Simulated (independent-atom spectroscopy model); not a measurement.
**K₂H₆PbO₆: photoelectron survey**

Material: K₂H₆PbO₆, density 3.726 g/cm³ (from a DFT-relaxed cell). Simulated survey. Each area is atoms × Dirac-Hartree-Slater cross section × dipole angular factor (unpolarised light) × TPP-2M mean free path, with flat transmission and tabulated elemental binding energies, so there are no chemical shifts. The TPP-2M gap parameter is set to 0, which shortens the paths if the solid is an insulator. Listed are full shells bound by more than 14 eV, with kinetic energy above 150 eV and area above 1 % of the strongest (a doublet is listed only if both partners pass the cuts on binding and kinetic energy, and then whole if its stronger partner passes 1 %); Auger lines and the 2s levels of N, O and F are left out, and shallow levels are bands in real solids.

Input settings:

```yaml
task: "xps"
elements: ["K", "H", "Pb", "O"]
counts: [2, 6, 1, 6]
density: 3.726   # g/cm^3
photon_energy: 1253.6   # eV
source_analyser_angle: 60   # deg
valence_electrons: 48
tpp_gap_parameter: 0.0   # eV
```

Conditions: photon energy 1253.6 eV, 60° between source and analyser.

```
binding energy (eV)  assignment  relative intensity
               18.1    Pb 5d5/2                10.9
               18.3        K 3p                 6.1
               20.7    Pb 5d3/2                 7.6
               34.8        K 3s                 4.4
               83.3    Pb 5p3/2                 8.7
              106.4    Pb 5p1/2                 3.2
              136.9    Pb 4f7/2                97.9
              141.7    Pb 4f5/2                76.3
              147.0       Pb 5s                 3.4
              294.6     K 2p3/2                37.3
              297.3     K 2p1/2                19.1
              378.6        K 2s                27.1
              412.2    Pb 4d5/2                65.1
              434.3    Pb 4d3/2                42.2
              532.0        O 1s               100.0
              643.5    Pb 4p3/2                24.5
              761.9    Pb 4p1/2                 6.3
              891.8       Pb 4s                 5.3
```

Question: How do the shares of the listed intensity compare with the atomic fractions?

Answer: Pb: 64.4 % of the intensity, 6.7 % of the atoms; O: 18.3 % of the intensity, 40.0 % of the atoms; K: 17.2 % of the intensity, 13.3 % of the atoms. Subshell cross sections and mean free paths differ from peak to peak. No peak is listed for H (not excited, outside the range or under the cut).
